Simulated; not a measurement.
# Zr: how the settings move a single-point run

Aim: see which settings change the result for Zr, by how much, and at what cost.

Method: reference: DFT, r2SCAN, all-electron LAPW, scalar-relativistic.

3 further runs of the same task are left out: 1 that didn't finish, 2 set aside as unsound or not needed.

## 1. Starting point

The structure is cubic, space group Im-3m (No. 229). The conventional cell has a = 3.582 Å, b = 3.582 Å, c = 3.582 Å, α = 90.00°, β = 90.00°, γ = 90.00°. Zr (site symmetry m-3m) is surrounded by 8 Zr at 3.10 Å.

Structure file:

```
CELL_PARAMETERS angstrom
-1.79085 1.79085 1.79085
1.79085 -1.79085 1.79085
1.79085 1.79085 -1.79085
ATOMIC_POSITIONS crystal
Zr 0.00000 0.00000 0.00000
```

## 2. Baseline

Input file input.yaml:

```yaml
crystal:
  lattice:
    - [-1.7908472709, 1.7908472709, 1.7908472709]
    - [1.7908472709, -1.7908472709, 1.7908472709]
    - [1.7908472709, 1.7908472709, -1.7908472709]
  atoms:
    - { symbol: Zr, position: [0.0, 0.0, 0.0] }
kpoints:
  mp_grid: { grid: [13, 13, 13] }
scf:
  occupations: { method: tetrahedron }
hamiltonian:
  xc: r2scan
  pseudopotentials: { kind: all_electron, lapw: { basis_error: 0.00025 } }
output:
  forces: true
  stress: true
  eigenvalues: true
```

Launch:

```bash
> dft run input.yaml --threads 1 --pin off --max-ram 2048MiB --backend cpu --events-out ev --progress --plain --runs-dir out
```

## 3. Changed: mp_grid.grid [4, 4, 4], preconditioner local_kerker

input.yaml, as its differences from that of step 2:

```diff
@@ -8,5 +8,6 @@
 kpoints:
-  mp_grid: { grid: [13, 13, 13] }
+  mp_grid: { grid: [4, 4, 4] }
 scf:
   occupations: { method: tetrahedron }
+  mixing: { preconditioner: local_kerker }
 hamiltonian:
```

Before running it: what results should come out? Wanted: for each run, ending; energy change; pressure; gap; force.

**Answer**, as computed:

| run | ending | energy change | pressure (GPa) | gap (eV) | force (eV/Å) | cycles | time |
| --- | --- | --- | --- | --- | --- | --- | --- |
| reference | converged | 0 | -0.2 | 0.00 | 0.00 | 7 | 9.9 s |
| 1: mp_grid.grid [4, 4, 4], preconditioner local_kerker | converged | -80.6 meV/atom | -1.6 | 0.00 | 0.00 | 7 | 3.3 s |

Residual by cycle in the longest SCF loop of each run; runs are numbered as in the table. The quantity is the density residual dr2, in eV.

```
cycle  reference    run 1
    1     0.0518   0.0618
    2     0.0199   0.0185
    3    0.00796  0.00524
    4    0.00126   4.9e-4
    5     5.4e-5   3.7e-5
    6     3.6e-6   1.5e-6
    7     6.2e-8   7.8e-9
```

Changing the k-point mesh and mixing moves the energy by -80.6 meV/atom, and the pressure goes from -0.2 to -1.6 GPa. Sampling errors of the energy have no fixed sign. Of the settings changed, the mesh is the one that moves energies this far. Cost: 3.3 s against 9.9 s.

Hardware used for the timed runs behind this: one thread of Arm Neoverse V1. The hosts were shared with other jobs. The program was a development build.
